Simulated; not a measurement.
## TlCNO: energy from the work of forces and stress

```xyz
8
Lattice="-3.7013 3.1666 3.1716 3.7013 -3.1666 3.1716 3.7013 3.1666 -3.1716" Properties=species:S:1:pos:R:3 pbc="T T T"
Tl    0.0000    0.0000    1.5469
Tl    3.7013    0.0000    1.5469
C    -1.8507    3.1510    1.6004
C     1.8507    3.1822    1.6004
N    -1.8507    2.3098    2.4599
N     5.5520    0.8569   -0.7118
O     1.8507    0.8563    3.9077
O     1.8507    2.3104    0.7361
```

These are results of an electronic-structure code, DFT PBE+D3(BJ), scalar-relativistic, plane waves, PAW, not measurements.

Plane waves to 420 eV, a k mesh through Γ of 6×6×6 on the computed 8-atom cell and Gaussian smearing (0.02 eV); no spin polarisation.

At the start the stress (GPa, compression positive, xx yy zz yz xz xy) is 4.79 0.71 0.79 0.00 0.00 0.00 and the forces (eV/Å) are Tl1 (0.00, 0.00, -0.01); Tl2 (0.00, 0.00, -0.01); C3 (0.00, 0.06, 0.05); C4 (0.00, -0.06, 0.05); N5 (0.00, 0.31, -0.35); N6 (0.00, -0.31, -0.35); O7 (0.00, -0.36, 0.31); O8 (0.00, 0.36, 0.31). Each variant moves atoms by u and then strains the cell by ε, so an atom ends at (r + u)(1 + ε); shears are tensor components, each standing twice in ε. The starting volume is 148.70 Å³.

Variant 1: strain (xx yy zz yz xz xy, %) -4.04 3.09 0.83 0.00 0.00 0.00, moves (Å) Tl1 (0.000, 0.000, 0.010); Tl2 (0.000, 0.000, 0.010); C3 (0.000, -0.042, -0.013); C4 (0.000, 0.042, -0.013); N5 (0.000, -0.036, -0.072); N6 (0.000, 0.036, -0.072); O7 (0.000, -0.013, 0.075); O8 (0.000, 0.013, 0.075). There the stress is 1.43 2.79 2.69 0.00 0.00 0.00 GPa and the forces (eV/Å) are Tl1 (0.00, 0.00, -0.10); Tl2 (0.00, 0.00, -0.10); C3 (0.00, 1.08, -0.52); C4 (0.00, -1.08, -0.52); N5 (0.00, -1.44, 1.26); N6 (0.00, 1.44, 1.26); O7 (0.00, 0.42, -0.65); O8 (0.00, -0.42, -0.65).

Variant 2: strain (xx yy zz yz xz xy, %) 0.68 2.55 1.81 0.52 -0.53 -0.31, moves (Å) Tl1 (0.003, 0.019, 0.024); Tl2 (0.027, 0.005, 0.015); C3 (0.001, -0.020, 0.004); C4 (0.000, 0.015, -0.026); N5 (-0.038, 0.013, -0.001); N6 (0.026, -0.022, 0.010); O7 (-0.003, -0.021, -0.014); O8 (-0.015, 0.011, -0.011). There the stress is 2.89 -4.81 -4.82 -1.95 0.04 0.03 GPa and the forces (eV/Å) are Tl1 (0.07, -0.06, -0.05); Tl2 (-0.11, -0.04, -0.06); C3 (-0.24, 1.60, -1.43); C4 (0.10, 0.34, 1.20); N5 (0.15, 0.04, -0.10); N6 (-0.10, -1.93, -2.45); O7 (0.13, -1.57, 1.57); O8 (0.00, 1.63, 1.33).

Variant 3: strain (xx yy zz yz xz xy, %) 3.83 -4.25 5.68 0.00 0.00 0.00, moves (Å) Tl1 (0.000, 0.000, -0.022); Tl2 (0.000, 0.000, -0.022); C3 (0.000, -0.050, 0.012); C4 (0.000, 0.050, 0.012); N5 (0.000, -0.015, 0.000); N6 (0.000, 0.015, 0.000); O7 (0.000, 0.012, 0.010); O8 (0.000, -0.012, 0.010). There the stress is 0.55 -2.06 -3.71 0.00 0.00 0.00 GPa and the forces (eV/Å) are Tl1 (0.00, 0.00, 0.01); Tl2 (0.00, 0.00, 0.01); C3 (0.00, 3.20, -2.84); C4 (0.00, -3.20, -2.84); N5 (0.00, -0.85, 0.77); N6 (0.00, 0.85, 0.77); O7 (0.00, -2.26, 2.06); O8 (0.00, 2.26, 2.06).

Estimate each change of free energy from forces and stresses by the trapezoid rule along the path (r + tu)(1 + tε), t from 0 to 1, and compare with the computed change.

The derivative of the energy along the path is −F·u(1 + tε) for the atoms and −V σ(1 + tε)⁻¹ : ε for the cell, with F, σ and V taken at t (σ positive in compression; 1 eV/Å³ = 160.2 GPa). Averaging t = 0 and t = 1 gives, in meV per atom:
```tsv
variant	work on atoms	work on cell	sum	computed
1	11.9	7.0	18.9	20.1
2	2.4	8.8	11.1	9.5
3	23.6	-6.2	17.4	17.0
```

The rule is exact for a quadratic energy surface and overshoots a term ct³ by c/2, so the difference between the last two columns measures the net anharmonic part along the path (terms of opposite sign can cancel, and the finite basis adds a little): 3 to 17 % here.

Spin–orbit coupling is left out, which can shift energies with elements as heavy as these. An atom lies near a switch of its D3 coefficient C6 between reference coordination numbers, so the dispersion energy changes steeply there and can make or shift the minimum.

Cost: 4 runs of about 1.9 core-minutes in all, on Arm Neoverse V2 (shared hosts).